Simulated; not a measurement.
Here is a calculation.

input.yaml

```yaml
crystal:
  lattice:
    - [4.0620253061, 0.0, 0.0]
    - [-2.0310126531, 3.5178171059, 0.0]
    - [0.0, 0.0, 5.40910811]
  atoms:
    - { symbol: Ba, position: [0.0, 0.0, 0.0] }
    - { symbol: Si, position: [0.3333333333, 0.6666666667, 0.43576415] }
    - { symbol: Si, position: [0.6666666667, 0.3333333333, 0.56423585] }
hamiltonian:
  xc: { exchange: pbe, correlation: pbe, exx: { coeff: 0.1, omega: 0.2 } }
  pseudopotentials: { kind: paw }
kpoints:
  mp_grid: { grid: [4, 4, 3] }
scf:
  occupations: { method: fermi_dirac, width: 0.05 }
output:
  forces: true
  stress: true
  eigenvalues: true
```

Potentials or basis: built-in PAW.

The run is started by

```console
$ dft run input.yaml --threads 2 --pin off --max-ram 5632MiB --backend cpu --events-out ev --progress --plain --runs-dir out
```

Task: What does it give for the band gap on the k mesh?

Result: None (metal or under the smearing width).

Task: Estimate the pressure.

Result: -0.7 GPa.

Stress tensor (GPa, compression positive):
```
-0.13  0.00  0.00
 0.00 -0.13  0.00
 0.00  0.00 -1.89
```

Caveat: the k mesh is coarse (spacing up to 0.45 Å⁻¹), so the values aren't converged, least of all with exact exchange; the PAW data sets come from PBE, with cores solved anew for the run's functional, which leaves a small shift of forces and pressure; the thresholds are loose for stress. The run has no spin-orbit coupling, so splittings on Ba are missing.

A run of the calculation behind this (3 atoms in its input) took 11 s of wall time on 2 threads of Arm Neoverse V2, with a peak memory of 0.8 GiB. The host was shared with other jobs. The program was a development build.
